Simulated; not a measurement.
**TlI: what symmetry allows forces and stress to be**

```
Tl I
1.0
     4.19800    0.00000    0.00000
     0.00000    4.19800    0.00000
     0.00000    0.00000    4.19800
Tl I
1 1
Direct
  0.00000 0.00000 0.00000
  0.50000 0.58933 0.50000
```

Level of theory: DFT PBE, scalar-relativistic, plane waves, PAW.

Plane waves to 420 eV, a k mesh through Γ of 6×6×6 on the computed 2-atom cell and Gaussian smearing (0.02 eV); no spin polarisation.

This distorted cell has space group P4mm, with 8 operations.

Q: Without a calculation: in which directions can each atom feel a force?

A: A force must be left unchanged by every operation that keeps its atom in place, so it lies in the space that those operations leave fixed. Atoms that the group maps onto each other feel forces of one size.
```
atom site symmetry operations at the site equivalent to atom allowed force (Cartesian)
 Tl1            4mm                       8                   1   along (0.00, 1.00, 0.00)
  I2            4mm                       8                   2   along (0.00, 1.00, 0.00)
```

That leaves 2 independent force components of 6, tied by 1 condition that the forces sum to zero, so 1 remains. A relaxation in this cell that keeps the symmetry moves the atoms in these directions alone.

Q: And the stress tensor?

A: It must be invariant under the point group, which leaves 2 independent components: yz, xz, xy vanish; xx = zz.

Q: Do the computed values obey this?

A: Yes. Forces (eV/Å):
```
Tl1  0.000  0.175  0.000
I2   0.000 -0.175  0.000
```

Stress (GPa, compression positive, xx yy zz yz xz xy): 1.84 1.82 1.84 0.00 0.00 0.00. The program imposes the same operations on density, forces and stress, so this confirms the analysis and is no independent test of the calculation.

Spin–orbit coupling is left out, which can shift energies with elements as heavy as these.

Run time: the PBE single point behind this (2 atoms in its input) took 7.9 s of wall time on one thread (processor not recorded). The command was `dft run input.yaml --threads 1 --pin off --max-ram 1331MiB --backend cpu --events-out ev --progress --plain --runs-dir out`. The program was a development build.
